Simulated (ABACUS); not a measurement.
Crystal: TbHg.

```
Hg Tb
1.0
     3.67800    0.00000    0.00000
     0.00000    3.67800    0.00000
     0.00000    0.00000    3.67800
Hg Tb
1 1
Direct
  0.00000 0.00000 0.00000
  0.50000 0.50000 0.50000
```

| Property | Result |
| --- | --- |
| Program | ABACUS 3.10.1 |
| Task | single point |
| Functional | PBE |
| Potentials or basis | PseudoDojo NC SR 0.4.1 PBE standard, lanthanides 3+ (f in core) |
| Cutoff | 898 eV |
| Density cutoff | 3592 eV |
| Basis | plane waves |
| k mesh | 7 × 7 × 7 |
| Occupations | fermi-dirac, width 0.05 eV |
| Spin | collinear spin, ferromagnetic start |
| Starting moments | [1.0, 1.0] μB |

On this cell: largest force zero by symmetry; net moment 0.00 μB per cell; band gap on the k mesh none (metal or under the smearing width).

The same run follows on a disturbed copy (atoms moved at random, drawn with an rms of 0.05 Å):

```
Hg Tb
1.0
     3.67800    0.00000    0.00000
     0.00000    3.67800    0.00000
     0.00000    0.00000    3.67800
Hg Tb
1 1
Direct
  0.98941 0.00166 0.99731
  0.49747 0.50144 0.50256
```

**Question.** What changes?

**Answer.** The energy (extrapolated to zero smearing) moves by +0.9 meV/atom; largest force 0.101 eV/Å; net moment 0.00 μB per cell; band gap on the k mesh none (metal or under the smearing width).

Forces in eV/Å, atoms in the order of the input:
```
Hg   0.085 -0.002  0.055
Tb  -0.085  0.002 -0.055
```

Caveats: the magnetic or orbital state may not be the lowest; all typed moments are zero, and the program then starts from 1 μB on every atom; the 4f electrons are frozen in the core as for a trivalent ion, so they carry no moment and show no levels.

Run times: of two timed runs behind this (PBE single point; inputs of 2 atoms), the shorter needed 9.4 s of wall time and the longer 69 s, on 4 MPI ranks of Intel Xeon Platinum 8375C (Ice Lake). Launch command: `OMP_NUM_THREADS=1 mpirun -np 4 abacus > log`. The hosts were shared with other jobs.
